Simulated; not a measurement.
Bulk crystal (OsRu) after relaxation:

```
Os Ru
1.0
     2.73519    0.00000    0.00000
    -1.36759    2.36874    0.00000
     0.00000    0.00000    4.32807
Os Ru
1 1
Direct
  0.33333 0.66667 0.50000
  0.00000 0.00000 0.00000
```

Miller indices refer to the conventional cell of P-6m2 (No. 187), a = 2.735 Å, b = 2.735 Å, c = 4.328 Å, α = 90.00°, β = 90.00°, γ = 120.00°.

The (001) slab of 6 planes, 10.8 Å thick with 15 Å of vacuum as cut; outer planes Ru (top) and Os (bottom).

Theory: DFT PBE, scalar-relativistic, plane waves, PAW. Plane waves to 420 eV, a k mesh through Γ of 15×15×1 on the computed 6-atom cell and Gaussian smearing (0.10 eV); no spin polarisation. A dipole correction removes the field between periodic images along c.

With the atoms at the bulk's places:

| Property | Result |
| --- | --- |
| Surface energy (mean of both faces) | 2.87 J/m² |
| Work function | 5.00 eV (top), 5.44 eV (bottom) |
| Dipole of the slab along +c, per cell | 0.0157 e·Å |

**Question.** What changes when all atoms relax?

**Answer.** The energy falls by 0.114 J/m² a face, and the largest move is 0.08 Å.

```yaml
Surface_energy_mean_of_both_faces: 2.75 J/m²
Work_function: 4.94 eV (top), 5.38 eV (bottom)
Dipole_of_the_slab_along_+c_per_cell: 0.0156 e·Å
```

```
plane (bottom to top)  atoms  spacing to next, bulk (Å)  relaxed (Å)  change (%)
                    1     Os                      2.164        2.082        -3.8
                    2     Ru                      2.164        2.159        -0.2
                    3     Os                      2.164        2.201        +1.7
                    4     Ru                      2.164        2.154        -0.4
                    5     Os                      2.164        2.076        -4.1
                    6     Ru
```

Slabs this thin can still miss converged surface energies by a few hundredths of a J/m² and work functions by about a tenth of an eV.

Spin-orbit coupling is left out, which matters for the bands of heavy elements. OsRu comes from a database of computed cells and wasn't matched to a measured crystal.

Worked out: the slab's 6 atoms lie 2.228 eV above the same atoms in the bulk. Shared over two faces of 6.48 Å² this is 171.9 meV/Å², and 1 eV/Å² is 16.02 J/m², which gives 2.75 J/m². The faces differ by 0.43 eV because the slab carries a dipole: a dipole layer of p per area A shifts the vacuum level by e·p/(ε0·A) = 180.95 V·Å × 0.0156 e·Å / 6.48 Å² = 0.44 eV.

Relaxation draws both outer planes inward by similar amounts, 3.8 % at the Os face and 4.1 % at the Ru face. This is the usual response of a close-packed transition-metal surface: atoms that have lost neighbours strengthen their remaining d bonds to the plane below. The 1.7 % expansion at the centre probably reflects the overlapping responses of the two faces, so the middle of the slab isn't fully bulk-like.

The higher work function of the Os face follows the order of the elemental metals, and probably owes something to the relativistic stabilisation of the Os 6s shell. Since the metal has a single Fermi level and the bulk has mirror planes normal to c, the difference comes from unequal surface dipoles, not from bulk polarisation. It hardly changes on relaxation, which points to the chemical termination rather than the plane spacings as its source. The mean surface energy can't show which termination is cheaper to form.

Wall times, where recorded: PBE single point (2 runs, 2 to 6 atoms), 4 to 21 s each; PBE cell relaxation (2 atoms), 28 s; PBE relaxation (6 atoms), 91 s. They ran on 2 threads of Arm Neoverse V1. Launch command: `dft run input.yaml --threads 2 --pin off --max-ram 5632MiB --backend cpu --events-out ev --progress --plain --runs-dir out`. Each time covers all that its run computed. The hosts were shared, and the program was a development build.
